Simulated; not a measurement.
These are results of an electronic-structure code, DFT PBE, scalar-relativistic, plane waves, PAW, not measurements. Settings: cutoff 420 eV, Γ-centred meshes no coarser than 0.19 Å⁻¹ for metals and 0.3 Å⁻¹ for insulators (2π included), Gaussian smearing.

Temperature and zero-point effects are left out. Larger cells and other orderings weren't all tried, so the list isn't exhaustive. For metals, differences of a few meV/atom aren't resolved. Weakly bound directions are ill-defined at this level, which has no dispersion term (HBr P1, HBr I4/mmm). No run is spin-polarised.

7 distinct structures were compared, and 2 of them are shown here.

Question: Which of these relaxed structures of HBr is the lowest in energy?
A.

```
H Br
1.0
    -3.04944    3.04944    1.68025
     3.04944   -3.04944    1.68025
     3.04944    3.04944   -1.68025
H Br
1 1
Direct
  0.00000 0.00000 0.00000
  0.50000 0.50000 0.00000
```

B.

```
H Br
1.0
     5.75887    0.00000    0.00000
    -0.00275    6.80220    0.00000
    -0.02498   -0.42411    7.53385
H Br
4 4
Cartesian
  0.9275 0.3107 5.1722
  2.5078 2.6314 4.9055
  5.3876 0.3458 2.6272
  3.8104 2.6659 2.3643
  2.1585 1.9786 6.1743
  0.1069 6.0379 4.5915
  5.0384 0.9986 1.3582
  2.9902 3.7414 2.9422
```

Answer: B. The P1 (No. 1) one; the other lies 313 meV/atom higher.

Wall-clock times, where recorded: PBE relaxation (2 atoms), 9.1 s; PBE cell relaxation (9 runs, 2 to 8 atoms), 6.4 s to 3.9 min each. They ran on one thread of Intel Xeon Platinum 8375C (Ice Lake), where recorded. The times give a sense of scale, and aren't a controlled comparison. Some hosts were shared with other jobs. The program was a development build.
